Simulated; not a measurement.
Crystal: Si.

```
Si
1.0
     2.62054    0.00000    0.00000
    -1.31027    2.26946    0.00000
     0.00000    0.00000    2.46635
Si
1
Direct
  0.00000 0.00000 0.00000
```

This isn't the form of Si at room conditions, which is diamond.

```yaml
Program: an electronic-structure code
Task: relaxation of cell and atoms
Functional: BLYP
Potentials_or_basis: built-in PAW
Cutoff: "420 eV (not typed: the program's choice for these potentials)"
k_mesh: 12 × 12 × 11
Occupations: fermi-dirac, width 0.05 eV
Spin: no spin polarisation
```

At the start: volume 14.67 Å³/atom.

**Question.** Where does the relaxation end?

**Answer.** It ends after 8 steps and the volume is 16.30 Å³/atom (+11.1 %); space group P6/mmm (No. 191, to 0.05 Å).

Step by step:
```tsv
step	energy change (eV)	largest force (eV/Å)	volume (Å³)
1	0.0000	0.0000	14.67
2	-0.0406	0.0000	15.66
3	-0.0462	0.0000	16.16
4	-0.0464	0.0000	16.28
5	-0.0464	0.0000	16.28
6	-0.0470	0.0000	16.28
7	-0.0470	0.0000	16.30
8	-0.0470	0.0000	16.30
```

Final structure:
```cif
data_structure
_symmetry_space_group_name_H-M 'P 1'
_symmetry_Int_Tables_number 1
_cell_length_a 2.7120
_cell_length_b 2.7120
_cell_length_c 2.5585
_cell_angle_alpha 90.000
_cell_angle_beta 90.000
_cell_angle_gamma 120.000
_cell_volume 16.30
loop_
_atom_site_label
_atom_site_type_symbol
_atom_site_fract_x
_atom_site_fract_y
_atom_site_fract_z
_atom_site_occupancy
Si1 Si 0.00000 0.00000 0.00000 1
```

Caveat: the plane-wave basis is chosen anew once the cell has moved, so the energies of steps on either side of that aren't comparable; the PAW data sets come from PBE, with cores solved anew for the run's functional, which leaves a small shift of forces and pressure.

A run of the BLYP cell relaxation behind this took 4.5 s of wall time on 2 threads of Arm Neoverse V1, with a peak memory of 0.27 GiB. The command was `dft run input.yaml --threads 2 --pin off --max-ram 5632MiB --backend cpu --events-out ev --progress --plain --runs-dir out`. The host was shared, and the program was a development build.
